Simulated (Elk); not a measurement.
# K2Se (Fm-3m) in Elk: equation of state

Aim: energy against volume of K2Se in PBEsol, for its equilibrium volume and stiffness.

Program: Elk 11.2.3 (patched build). These are calculated values, not measurements. Logs are shortened: lines on timing, memory, paths and dates and some standing lists are left out, and cuts for length are marked.

## 1. Starting point

The structure is cubic, space group Fm-3m (No. 225). The conventional cell has a = 7.676 Å, b = 7.676 Å, c = 7.676 Å, α = 90.00°, β = 90.00°, γ = 90.00°. Se (site symmetry m-3m) is surrounded by 8 K at 3.32 Å. K (site symmetry -43m) has 4 Se at 3.32 Å as nearest neighbours.

## 2. Equation of state, PBEsol, 35.43 Å³/atom (volume scaled by 0.94)

elk.in reads:

```
tasks
  0

xctype
  22

rgkmax
  10.0

gmaxvr
  20.0

lmaxapw
  10

lmaxo
  8

nrmtscf
  1.5

nxlo
  2

lorbcnd
  .true.

nempty
  8

epspot
  1e-06

epsengy
  1e-05

maxscl
  120

stype
  3

swidth
  0.001837466

tforce
  .true.

sppath
  './'

avec
  0.00000000000 7.10471163126 7.10471163126
  7.10471163126 0.00000000000 7.10471163126
  7.10471163126 7.10471163126 0.00000000000

atoms
  2
  'Se.in'
  1
  0.0000000000 0.0000000000 0.0000000000   0.000 0.000 0.000
  'K.in'
  2
  0.7500000000 0.7500000000 0.7500000000   0.000 0.000 0.000
  0.2500000000 0.2500000000 0.2500000000   0.000 0.000 0.000

ngridk
  6 6 6
```

Se.in reads:

```
 'Se'                                       : spsymb
 'selenium'                                 : spname
  -34.0000                                  : spzn
   143935.2749                              : spmass
  0.342997E-06    2.4000    37.1314    500    : rminsp, rmt, rmaxsp, nrmt
  12                                        : nstsp
   1   0   1   2.00000  T                   : nsp, lsp, ksp, occsp, spcore
   2   0   1   2.00000  T
   2   1   1   2.00000  T
   2   1   2   4.00000  T
   3   0   1   2.00000  T
   3   1   1   2.00000  T
   3   1   2   4.00000  T
   3   2   2   4.00000  F
   3   2   3   6.00000  F
   4   0   1   2.00000  F
   4   1   1   2.00000  F
   4   1   2   2.00000  F
   1                                        : apword
    0.1500   0  F                           : apwe0, apwdm, apwve
   0                                        : nlx
   5                                        : nlorb
   0   2                                    : lorbl, lorbord
    0.1500   0  F                           : lorbe0, lorbdm, lorbve
    0.1500   1  F
   1   2                                    : lorbl, lorbord
    0.1500   0  F                           : lorbe0, lorbdm, lorbve
    0.1500   1  F
   2   2                                    : lorbl, lorbord
    0.1500   0  F                           : lorbe0, lorbdm, lorbve
    0.1500   1  F
   2   2                                    : lorbl, lorbord
    0.1500   0  F                           : lorbe0, lorbdm, lorbve
   -1.9444   0  T
   0   2                                    : lorbl, lorbord
    0.1500   0  F                           : lorbe0, lorbdm, lorbve
   -0.6402   0  T
```

K.in reads:

```
 'K'                                        : spsymb
 'potassium'                                : spname
  -19.0000                                  : spzn
   71271.84090                              : spmass
  0.458831E-06    2.4000    60.4167    500    : rminsp, rmt, rmaxsp, nrmt
   8                                        : nstsp
   1   0   1   2.00000  T                   : nsp, lsp, ksp, occsp, spcore
   2   0   1   2.00000  T
   2   1   1   2.00000  T
   2   1   2   4.00000  T
   3   0   1   2.00000  F
   3   1   1   2.00000  F
   3   1   2   4.00000  F
   4   0   1   1.00000  F
   1                                        : apword
    0.1500   0  F                           : apwe0, apwdm, apwve
   0                                        : nlx
  5    : nlorb
   0   2                                    : lorbl, lorbord
    0.1500   0  F                           : lorbe0, lorbdm, lorbve
    0.1500   1  F
   1   2                                    : lorbl, lorbord
    0.1500   0  F                           : lorbe0, lorbdm, lorbve
    0.1500   1  F
   0   2                                    : lorbl, lorbord
    0.1500   0  F                           : lorbe0, lorbdm, lorbve
   -1.2928   0  T
   1   2                                    : lorbl, lorbord
    0.1500   0  F                           : lorbe0, lorbdm, lorbve
   -0.6889   0  T
   2   2
    0.3000   0  F
    0.3000   1  F
```

Potentials or basis: APW+lo converged.

On the command line:

```bash
OMP_NUM_THREADS=8 elk
```

INFO.OUT:

```text
┌─────────────────────────┐
│ Elk code version 11.2.3 │
└─────────────────────────┘

All units are atomic (Hartree, Bohr, etc.)

┌─────────────────────────────────────────────────┐
│ Ground-state run starting from atomic densities │
└─────────────────────────────────────────────────┘

Lattice vectors :
   0.000000000       7.104711631       7.104711631
   7.104711631       0.000000000       7.104711631
   7.104711631       7.104711631       0.000000000

Reciprocal lattice vectors :
 -0.4421844005      0.4421844005      0.4421844005
  0.4421844005     -0.4421844005      0.4421844005
  0.4421844005      0.4421844005     -0.4421844005

Unit cell volume      :    717.2480259
Brillouin zone volume :   0.3458360351

Muffin-tin inner radius fraction :   0.1000000000E-01

Nuclei treated as point charges

Species : 1 (Se)
 parameters loaded from : Se.in
 name : selenium
 nuclear charge    :   -34.00000000
 electronic charge :    34.00000000
 atomic mass :    143935.2749
 muffin-tin radius :    2.400000000
 number of radial points in muffin-tin :    749
 inner part over the whole radius :   0.9801999982E-02
 number on inner part of muffin-tin    :    535
 approximate nuclear radius :   0.7785908700E-04
 number of mesh points to nuclear radius :    271
 atomic positions (lattice), magnetic fields (Cartesian) :
  1 :   0.00000000  0.00000000  0.00000000    0.00000000  0.00000000  0.00000000

Species : 2 (K)
 parameters loaded from : K.in
 name : potassium
 nuclear charge    :   -19.00000000
 electronic charge :    19.00000000
 atomic mass :    71271.84090
 muffin-tin radius :    2.400000000
 number of radial points in muffin-tin :    749
 inner part over the whole radius :   0.9995722189E-02
 number on inner part of muffin-tin    :    532
 approximate nuclear radius :   0.6514746337E-04
 number of mesh points to nuclear radius :    254
 atomic positions (lattice), magnetic fields (Cartesian) :
  1 :  -0.25000000 -0.25000000 -0.25000000    0.00000000  0.00000000  0.00000000
  2 :   0.25000000  0.25000000  0.25000000    0.00000000  0.00000000  0.00000000

Total number of atoms per unit cell :    3
Total muffin-tin volume :    173.7175074
 ratio of muffin-tin to unit cell volume :   0.2422000495

Spin treatment :
 spin-unpolarised

Number of Bravais lattice symmetries :   48
Number of crystal symmetries         :   48
Crystal has inversion symmetry
Real symmetric eigensolver will be used

k-point grid :      6     6     6
k-point offset :    0.000000000       0.000000000       0.000000000
k-point set is reduced with full crystal symmetry group
Total number of k-points :       16

Muffin-tin radius times maximum |G+k| :    10.00000000
 using average radius
Maximum |G+k| for APW functions       :    4.166666667
Maximum (1/2)|G+k|²                   :    8.680555556
Maximum |G| for potential and density :    20.00000000
Constant for pseudocharge density :   12
 order of it for each species :   19  19
 order of it for pair densities of each species (exact exchange by exxq0 0: 21) :   19  19
Radial integration step length :    1

G-vector grid sizes :     64    64    64
Number of G-vectors :    96905

Maximum angular momentum used for
 APW functions            :   10
 outer part of muffin-tin :    8
 inner part of muffin-tin :    2

Total nuclear charge    :   -72.00000000
Total core charge       :    38.00000000
Total valence charge    :    34.00000000
Total excess charge     :    0.000000000
Total electronic charge :    72.00000000

Effective Wigner radius, rₛ :    1.334799654

Number of empty states         :     24
Total number of valence states :     42
Total number of core states    :     38

Conduction state local-orbitals added automatically
Third-order local-orbitals added for an l without core states : F
Total number of local-orbitals :    332

Exchange-correlation functional :     22     0     0
 PBEsol, Phys. Rev. Lett. 100, 136406 (2008)
 gradient requirement :    1
 generalised gradient approximation (GGA)

Smearing type :    3
 Fermi-Dirac
Smearing width :   0.1837466000E-02
Effective electronic temperature (K) :    580.2258717

Mixing type :    3
 Broyden mixing, J. Phys. A: Math. Gen. 17, L317 (1984)

Kohn-Sham potential initialised from atomic data

┌──────────────────────────────┐
│ Self-consistent loop started │
└──────────────────────────────┘

┌─────────────────┐
│ Loop number : 1 │
└─────────────────┘

Energies :
 Fermi                       :    -0.46462447088484E-01
 sum of occupied eigenvalues :     -2110.6858518341
 electron kinetic            :      3697.6624317710
 core electron kinetic       :      3418.7168144212
 Coulomb                     :     -7177.7760452103
 Coulomb potential           :     -5598.3260205421
 nuclear-nuclear             :     -403.58290595967
 electron-nuclear            :     -7956.1113211213
 Madelung                    :     -4378.6130349393
 xc potential                :     -210.02226306301
 exchange                    :     -148.15710319764
 correlation                 :     -3.6565970341575
 electron entropic           :    -0.45854561303461E-11
 total energy                :     -3631.9273136711

Density of states at Fermi energy :   0.5443237857E-07
 (states/Hartree/unit cell)

Estimated indirect band gap :   0.1228047932
 from k-point 13 to k-point 1
Estimated direct band gap   :   0.1292598039
 at k-point 1

Charges :
 core                        :    38.00000000
 valence                     :    34.00000000
 interstitial                :    3.999047356
 muffin-tins (core leakage)
  species : 1 (Se)
   atom 1                    :    32.91107508     (  0.5768379941E-04)
  species : 2 (K)
   atom 1                    :    17.54493878     ( -0.6269946269E-06)
   atom 2                    :    17.54493878     ( -0.6269946269E-06)
 total in muffin-tins        :    68.00095264
 total calculated charge     :    71.99995382
 total charge                :    72.00000000
 error                       :   0.4618001556E-04

┌─────────────────┐
│ Loop number : 2 │
└─────────────────┘

Energies :
 Fermi                       :    -0.44717758621048E-01
 sum of occupied eigenvalues :     -2110.5822451736
 electron kinetic            :      3697.2877002655
 core electron kinetic       :      3418.5252545323
 Coulomb                     :     -7177.7441203146
 Coulomb potential           :     -5598.3876495833
 nuclear-nuclear             :     -403.58290595967
 electron-nuclear            :     -7955.9841672900
 Madelung                    :     -4378.5502955229
 xc potential                :     -209.48229585575
 exchange                    :     -148.15395693383
 correlation                 :     -3.6565526075644
 electron entropic           :    -0.45853254104893E-11
 total energy                :     -3632.2669295905

Density of states at Fermi energy :   0.5443493152E-07
 (states/Hartree/unit cell)

Estimated indirect band gap :   0.1219420292
 from k-point 13 to k-point 1
Estimated direct band gap   :   0.1284044308
 at k-point 1

Charges :
 core                        :    38.00000000
 valence                     :    34.00000000
 interstitial                :    4.004662703
 muffin-tins (core leakage)
  species : 1 (Se)
   atom 1                    :    32.90318029     (  0.5773087570E-04)
  species : 2 (K)
   atom 1                    :    17.54607850     ( -0.6270207269E-06)
   atom 2                    :    17.54607850     ( -0.6270207269E-06)
 total in muffin-tins        :    67.99533730
 total calculated charge     :    71.99995374
 total charge                :    72.00000000
 error                       :   0.4625750270E-04

RMS change in Kohn-Sham potential (target) :   0.2458892872     (  0.1000000000E-05)
Absolute change in total energy (target)   :   0.3396159194     (  0.1000000000E-04)

[... 13 loops left out; their totals and residuals stand in TOTENERGY.OUT and RMSDVS.OUT ...]

┌──────────────────┐
│ Loop number : 16 │
└──────────────────┘

Energies :
 Fermi                       :     0.90187441993962E-01
 sum of occupied eigenvalues :     -2102.6488981688
 electron kinetic            :      3697.1656038527
 core electron kinetic       :      3418.6144437260
 Coulomb                     :     -7176.8358089527
 Coulomb potential           :     -5601.1208967662
 nuclear-nuclear             :     -403.58290595967
 electron-nuclear            :     -7951.2108995751
 Madelung                    :     -4376.2753605696
 xc potential                :     -198.69360525532
 exchange                    :     -148.03933339140
 correlation                 :     -3.6555985068118
 electron entropic           :    -0.52679149316185E-11
 total energy                :     -3631.3651369982

Density of states at Fermi energy :   0.6351652782E-07
 (states/Hartree/unit cell)

Estimated indirect band gap :   0.8033848094E-01
 from k-point 13 to k-point 1
Estimated direct band gap   :   0.8742738293E-01
 at k-point 1

Charges :
 core                        :    38.00000000
 valence                     :    34.00000000
 interstitial                :    4.272587989
 muffin-tins (core leakage)
  species : 1 (Se)
   atom 1                    :    32.51171525     (  0.5777834086E-04)
  species : 2 (K)
   atom 1                    :    17.60784838     ( -0.6274956288E-06)
   atom 2                    :    17.60784838     ( -0.6274956288E-06)
 total in muffin-tins        :    67.72741201
 total calculated charge     :    71.99995179
 total charge                :    72.00000000
 error                       :   0.4820538652E-04

RMS change in Kohn-Sham potential (target) :   0.5236174455E-07 (  0.1000000000E-05)
Absolute change in total energy (target)   :   0.5206833521E-05 (  0.1000000000E-04)

Convergence targets achieved

┌──────────────────┐
│ Loop number : 17 │
└──────────────────┘

Energies :
 Fermi                       :     0.90187404815713E-01
 sum of occupied eigenvalues :     -2102.6488986124
 electron kinetic            :      3697.1656045211
 core electron kinetic       :      3418.6144445420
 Coulomb                     :     -7176.8358102144
 Coulomb potential           :     -5601.1208984010
 nuclear-nuclear             :     -403.58290595967
 electron-nuclear            :     -7951.2109004870
 Madelung                    :     -4376.2753610138
 xc potential                :     -198.69360473247
 exchange                    :     -148.03933338498
 correlation                 :     -3.6555985055002
 electron entropic           :    -0.52679123370377E-11
 total energy                :     -3631.3651375838

Density of states at Fermi energy :   0.6351650749E-07
 (states/Hartree/unit cell)

Estimated indirect band gap :   0.8033848987E-01
 from k-point 13 to k-point 1
Estimated direct band gap   :   0.8742739156E-01
 at k-point 1

Charges :
 core                        :    38.00000000
 valence                     :    34.00000000
 interstitial                :    4.272587990
 muffin-tins (core leakage)
  species : 1 (Se)
   atom 1                    :    32.51171529     (  0.5777834562E-04)
  species : 2 (K)
   atom 1                    :    17.60784836     ( -0.6274954920E-06)
   atom 2                    :    17.60784836     ( -0.6274954920E-06)
 total in muffin-tins        :    67.72741201
 total calculated charge     :    71.99995179
 total charge                :    72.00000000
 error                       :   0.4820539064E-04

┌──────────────────────────────┐
│ Self-consistent loop stopped │
└──────────────────────────────┘

Wrote STATE.OUT

Warning : forces can be off the total's slope at a low rgkmax or by a GGA

Forces :
 species :    1 (Se)
  atom :    1
   Hellmann-Feynman          :     0.00000000    0.00000000   -0.00000000
   IBS                       :    -0.00000000   -0.00000000    0.00000000
   total force               :    -0.00000000   -0.00000000    0.00000000
   total magnitude           :     0.00000000
 species :    2 (K)
  atom :    1
   Hellmann-Feynman          :     0.00000000   -0.00000000   -0.00000000
   IBS                       :    -0.00000000    0.00000000    0.00000000
   total force               :    -0.00000000   -0.00000000    0.00000000
   total magnitude           :     0.00000000
  atom :    2
   Hellmann-Feynman          :    -0.00000000    0.00000000    0.00000000
   IBS                       :     0.00000000   -0.00000000   -0.00000000
   total force               :     0.00000000    0.00000000   -0.00000000
   total magnitude           :     0.00000000
```

Wall time 28 s (8 threads of Intel Xeon 6975P-C (Granite Rapids), shared host); peak memory 0.98 GiB.

What came out:

| Property | Result |
| --- | --- |
| Free energy | -98814.4794 eV |
| Band gap on the k mesh | 2.19 eV, indirect (least direct gap 2.38 eV) |

## 3. Equation of state, PBEsol, 36.18 Å³/atom (volume scaled by 0.96)

Changes to elk.in since step 2:

```diff
@@ -52,5 +52,5 @@
 avec
-  0.00000000000 7.10471163126 7.10471163126
-  7.10471163126 0.00000000000 7.10471163126
-  7.10471163126 7.10471163126 0.00000000000
+  0.00000000000 7.15474646015 7.15474646015
+  7.15474646015 0.00000000000 7.15474646015
+  7.15474646015 7.15474646015 0.00000000000
```

Se.in is that of step 2.

K.in is that of step 2.

Potentials or basis: APW+lo converged.

On the command line:

```bash
OMP_NUM_THREADS=8 elk
```

Wall time 30 s (8 threads of Intel Xeon 6975P-C (Granite Rapids), shared host); peak memory 1.1 GiB.

It converged, with:

```yaml
Free_energy: -98814.4861 eV
Band_gap_on_the_k_mesh: 2.14 eV, indirect (least direct gap 2.31 eV)
```

## 4. Equation of state, PBEsol, 36.94 Å³/atom (volume scaled by 0.98)

Changes to elk.in since step 3:

```diff
@@ -52,5 +52,5 @@
 avec
-  0.00000000000 7.15474646015 7.15474646015
-  7.15474646015 0.00000000000 7.15474646015
-  7.15474646015 7.15474646015 0.00000000000
+  0.00000000000 7.20409109851 7.20409109851
+  7.20409109851 0.00000000000 7.20409109851
+  7.20409109851 7.20409109851 0.00000000000
```

Se.in is that of step 3.

K.in is that of step 3.

On the command line:

```bash
OMP_NUM_THREADS=8 elk
```

Wall time 30 s (8 threads of Intel Xeon 6975P-C (Granite Rapids), shared host); peak memory 1.1 GiB.

It converged, with:

* Free energy: -98814.4873 eV
* Band gap on the k mesh: 2.10 eV, indirect (least direct gap 2.25 eV)

## 5. Equation of state, PBEsol, 37.69 Å³/atom

Changes to elk.in since step 4:

```diff
@@ -52,5 +52,5 @@
 avec
-  0.00000000000 7.20409109851 7.20409109851
-  7.20409109851 0.00000000000 7.20409109851
-  7.20409109851 7.20409109851 0.00000000000
+  0.00000000000 7.25276886631 7.25276886631
+  7.25276886631 0.00000000000 7.25276886631
+  7.25276886631 7.25276886631 0.00000000000
```

Se.in is that of step 4.

K.in is that of step 4.

On the command line:

```bash
OMP_NUM_THREADS=8 elk
```

Run time: 30 s. Hardware: 8 threads of Intel Xeon 6975P-C (Granite Rapids), shared host; peak memory 1.1 GiB.

It converged, with:

| Property | Result |
| --- | --- |
| Free energy | -98814.4837 eV |
| Band gap on the k mesh | 2.06 eV, indirect (least direct gap 2.20 eV) |

## 6. Equation of state, PBEsol, 38.44 Å³/atom (volume scaled by 1.02)

Changes to elk.in since step 5:

```diff
@@ -52,5 +52,5 @@
 avec
-  0.00000000000 7.25276886631 7.25276886631
-  7.25276886631 0.00000000000 7.25276886631
-  7.25276886631 7.25276886631 0.00000000000
+  0.00000000000 7.30080184804 7.30080184804
+  7.30080184804 0.00000000000 7.30080184804
+  7.30080184804 7.30080184804 0.00000000000
```

Se.in is that of step 5.

K.in is that of step 5.

Potentials or basis: APW+lo converged.

On the command line:

```bash
OMP_NUM_THREADS=8 elk
```

Run time: 31 s. Hardware: 8 threads of Intel Xeon 6975P-C (Granite Rapids), shared host; peak memory 1.1 GiB.

It converged, with:

```yaml
Free_energy: -98814.4756 eV
Band_gap_on_the_k_mesh: 2.02 eV, indirect (least direct gap 2.14 eV)
```

(Continued in part 2 of 2.)
